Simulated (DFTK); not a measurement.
NbRu under changes of volume

One of the cells (16.139 Å³/atom); the others are scaled copies at fixed shape and fractional positions:

```
Ru Nb
1.0
     3.18400    0.00000    0.00000
     0.00000    3.18400    0.00000
     0.00000    0.00000    3.18400
Ru Nb
1 1
Cartesian
  1.5920 1.5920 1.5920
  0.0000 0.0000 0.0000
```

```yaml
Program: DFTK 0.8.2
Functional: PBE
Potentials_or_basis: dojo.nc.sr.pbe.v0_4_1.standard.upf (PBE)
Cutoff: 1143 eV
k_mesh: 8 × 8 × 8
Occupations: fermi-dirac, width 0.05 eV
Spin: no spin polarisation
```

```csv
volume (Å³/atom),energy over the lowest point (meV/atom),pressure (GPa)
15.171,?,?
15.494,11.63,8.1
15.817,0.80,2.8
16.139,0.00,-1.9
16.462,8.21,-6.1
16.785,24.53,-9.9
17.108,48.12,-13.3
```

What does the run at 15.171 Å³/atom give?

Energy over the lowest point 33.57 meV/atom; pressure 13.9 GPa.

Worked out: A Birch-Murnaghan fit of order 3 (a polynomial in V^(-2/3)) to the other rows has its minimum at 16.00 Å³/atom with B0 = V·E''(V) = 232 GPa and B' = 4.3. It gives 33.66 meV/atom at 15.171 Å³/atom, against the run's 33.57, and -dE/dV = 13.9 GPa, against 13.9.

Energies are extrapolated to zero smearing.

Time and hardware: 7 timed runs behind this (PBE single point; inputs of 2 atoms) took 76 s to 1.7 min of wall time each (median 90 s), on one thread of Intel Xeon Platinum 8375C (Ice Lake). Launch command: `julia --threads=1 run.jl`. The hosts were shared with other jobs, which can slow a run.
